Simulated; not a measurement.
Runs of the program on Na. It takes space group Im-3m (No. 229, cubic). Conventional cell: a = 4.282 Å, b = 4.282 Å, c = 4.282 Å, α = 90.00°, β = 90.00°, γ = 90.00°. Na (site symmetry m-3m) has 8 Na at 3.71 Å as nearest neighbours.

| level | cell | cutoff (eV) | target pressure (GPa) | gap on the mesh (eV) | pressure (GPa) | relaxed volume (Å³/atom) |
| --- | --- | --- | --- | --- | --- | --- |
| PBE | relaxed to 10 GPa | 420 | 10 | none | 10.0 | - |
| PBE | relaxed to 2 GPa | 420 | 2 | none | 2.0 | - |
| PBE | relaxed to 5 GPa | 420 | 5 | none | 5.0 | - |
| PBE | relaxed | 420 | 0 | none | 0.0 | 36.70 |
| PBE | relaxed | 420 | - | none | 0.0 | 36.70 |
| BLYP | relaxed | 420 | - | none | 0.0 | (a) |
| r2SCAN | relaxed | 500 | - | none | 0.0 | 37.54 |
| PBE | relaxed to 30 GPa | 420 | 30 | none | 30.0 | - |

Alike in all rows: task relaxation of cell and atoms; potentials or basis built-in PAW; no spin polarisation; k mesh 9 × 9 × 9; smearing fermi-dirac 0.05 eV.

Estimate the missing entries.

(a) 37.00.

Caveats: the plane-wave basis is chosen anew once the cell has moved, so the energies of steps on either side of that aren't comparable; the volume moved by over 15 % (some runs); the PAW data sets come from PBE, with cores solved anew for the run's functional, which leaves a small shift of forces and pressure (some runs).

A gap of «none» marks a metal or a gap under the smearing width.

Wall time of the runs: BLYP cell relaxation, 3.4 s; PBE cell relaxation (6 runs), 3.2 to 7 s each; r2SCAN cell relaxation, 8.6 s. They ran on 2 threads of Arm Neoverse N1. Launch command: `dft run input.yaml --threads 2 --pin off --max-ram 5632MiB --backend cpu --events-out ev --progress --plain --runs-dir out`. The times give a sense of scale, and aren't a controlled comparison. The hosts were shared, and the program was a development build.
